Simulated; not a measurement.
**MnI2 under changes of volume**

One of the cells (34.071 Å³/atom); the others are scaled copies at fixed shape and fractional positions:

```xyz
3
Lattice="4.1600 0.0000 0.0000 -2.0800 3.6027 0.0000 0.0000 0.0000 6.8200" Properties=species:S:1:pos:R:3 pbc="T T T"
I     2.0800    1.2009    5.1150
I     0.0000    2.4018    1.7050
Mn    0.0000    0.0000    0.0000
```

| Item | Value |
| --- | --- |
| Program | unnamed code |
| Functional | r2SCAN |
| Potentials or basis | all-electron LAPW, scalar-relativistic |
| Cutoff | 190 eV (chosen from the basis error) |
| Basis error allowed | 0.002 eV/atom |
| k mesh | 7 × 7 × 4 |
| Occupations | fermi-dirac, width 0.05 eV |
| Spin | collinear spin, ferromagnetic start |
| Starting moments | [0.0, 0.0, 4.0] μB |

| volume (Å³/atom) | energy over the lowest point (meV/atom) | pressure (GPa) | gap on the mesh (eV) | largest force (eV/Å) |
| --- | --- | --- | --- | --- |
| 32.026 | 7.61 | 1.7 | 1.91 | 0.064 |
| 32.708 | 2.08 | 0.9 | 2.00 | 0.171 |
| 33.389 | 0.00 | 0.1 | 2.07 | 0.270 |
| 34.071 | 0.97 | -0.6 | 2.14 | 0.361 |
| 34.752 | ? | ? | ? | ? |
| 35.433 | 10.97 | -1.7 | 2.26 | 0.523 |
| 36.115 | 19.41 | -2.2 | 2.31 | 0.596 |

Question: What does the run at 34.752 Å³/atom give?

Answer: Energy over the lowest point 4.74 meV/atom; pressure -1.2 GPa; gap on the mesh 2.20 eV; largest force 0.445 eV/Å.

Worked out: A Birch-Murnaghan fit of order 3 (a polynomial in V^(-2/3)) to the other rows has its minimum at 33.50 Å³/atom with B0 = V·E''(V) = 35 GPa and B' = 4.4 at fixed shape and positions, which overstates the stiffness. It gives 4.74 meV/atom at 34.752 Å³/atom, against the run's 4.74, and -dE/dV = -1.2 GPa, against -1.2. A parabola through the other rows of the gap, of slope 3.02 eV per unit of ln V there, gives 2.20 eV, against the run's 2.20.

Energies are extrapolated to zero smearing.

Caveats: spin-orbit coupling is left out, which moves the levels of the heavy elements; an odd mesh through Γ misses points on the zone boundary, where band edges often lie; the cell's inner coordinates are idealised or old, which leaves forces on the atoms.

Time and hardware: 7 timed runs behind this (r2SCAN single point; inputs of 3 atoms) needed 16 to 23 s of wall time each (median 19 s), on 4 threads of Intel Xeon Platinum 8259CL (Skylake/Cascade Lake). Launch command: `dft run input.yaml --threads 4 --pin off --max-ram 12288MiB --backend cpu --events-out ev --progress --plain --runs-dir out`. The hosts were shared, so the times are rough. The program was a development build.
